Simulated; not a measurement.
Debugging an all-electron equation of state of CaS, space group Fm-3m (the DFT code, driven from Python).

The script, `eos_lapw.py`:
```python
"""E(V) of CaS on LAPW."""

import dft as az
from ase.eos import EquationOfState
from ase.units import GPa
import numpy as np

VECTORS = np.array([
    [0.0, 5.37242, 5.37242],
    [5.37242, 0.0, 5.37242],
    [5.37242, 5.37242, 0.0],
])
SITES = [
    ("Ca", (0.0, 0.0, 0.0)),
    ("S", (0.5, 0.5, 0.5)),
]


def on_lattice(cell):
    crystal = az.Crystal(lattice=az.Lattice.of(cell))
    for symbol, position in SITES:
        crystal = crystal.atom(symbol, position)
    return crystal


def main() -> None:
    volumes, energies = [], []
    for scale in np.linspace(0.94, 1.06, 5):
        cell = VECTORS * scale ** (1 / 3)
        base = (
            on_lattice(cell).calculation()
            .kpoints(4, 4, 4)
            .occupations("fermi_dirac", width=0.05)
            .functional("pbe")
            .scf(max_iterations=100)
            .pseudopotentials("all_electron", lapw=True)
        )
        r = base.run().report
        volumes.append(abs(np.linalg.det(cell)) / len(SITES))
        energies.append(r["free_energy_ev"] / len(SITES))
        print(f"{scale:.3f} {volumes[-1]:9.4f} A^3/atom {energies[-1]:16.5f} eV/atom  (estimated basis error {1000 * r['lapw_basis_errors']['total_ev_per_atom']:.2f} meV/atom)")
    v0, e0, bulk = EquationOfState(volumes, energies, eos="birchmurnaghan").fit()
    print(f"V0 = {v0:.4f} A^3/atom, B0 = {bulk / GPa:.1f} GPa")


if __name__ == "__main__":
    main()
```

```console
$ python eos_lapw.py
0.940  145.7598 A^3/atom     -14686.68912 eV/atom  (estimated basis error 0.06 meV/atom)
0.970  150.4117 A^3/atom     -14686.64393 eV/atom  (estimated basis error 0.06 meV/atom)
1.000  155.0636 A^3/atom     -14686.60260 eV/atom  (estimated basis error 0.06 meV/atom)
1.030  159.7155 A^3/atom     -14686.56481 eV/atom  (estimated basis error 0.06 meV/atom)
1.060  164.3674 A^3/atom     -14686.53023 eV/atom  (estimated basis error 0.06 meV/atom)
UserWarning: The minimum volume of your fit is not in your volumes.  You may not have a minimum in your dataset!
V0 = 251.4801 A^3/atom, B0 = -1.6 GPa
```
(Warnings from the package without file and line.)

The script ran to its end, but the result can't be trusted. Why?

The fault: lengths in bohr are read as angstrom. Mended:

```diff
--- before
+++ after
@@ -8,5 +8,5 @@
 VECTORS = np.array([
-    [0.0, 5.37242, 5.37242],
-    [5.37242, 0.0, 5.37242],
-    [5.37242, 5.37242, 0.0],
+    [0.0, 2.843, 2.843],
+    [2.843, 0.0, 2.843],
+    [2.843, 2.843, 0.0],
 ])
@@ -31,3 +31,2 @@
             on_lattice(cell).calculation()
-            .kpoints(4, 4, 4)
             .occupations("fermi_dirac", width=0.05)
@@ -35,2 +34,3 @@
             .scf(max_iterations=100)
+            .kpoints(6, 6, 6)
             .pseudopotentials("all_electron", lapw=True)
```

After the fix:

Running `python eos_lapw.py` prints:
```text
0.940   21.6002 A^3/atom     -14690.71736 eV/atom  (estimated basis error 0.11 meV/atom)
0.970   22.2896 A^3/atom     -14690.73394 eV/atom  (estimated basis error 0.11 meV/atom)
1.000   22.9790 A^3/atom     -14690.74145 eV/atom  (estimated basis error 0.11 meV/atom)
1.030   23.6683 A^3/atom     -14690.74117 eV/atom  (estimated basis error 0.11 meV/atom)
1.060   24.3577 A^3/atom     -14690.73419 eV/atom  (estimated basis error 0.11 meV/atom)
V0 = 23.2924 A^3/atom, B0 = 57.0 GPa
```

Reading the output:
- All-electron totals depend on functional, relativistic treatment and basis; only differences at equal settings carry meaning.
- Of the deposited cell: the entry's cell lengths or inner coordinates differ somewhat from later room-temperature determinations.
- The structure is a deposited one; some such entries were measured under pressure or heat, so a shift against it needn't be the functional's error alone.
- It ran for 11 s on 1 thread of Arm Neoverse V2, on a shared host, peak memory 0.33 GiB.
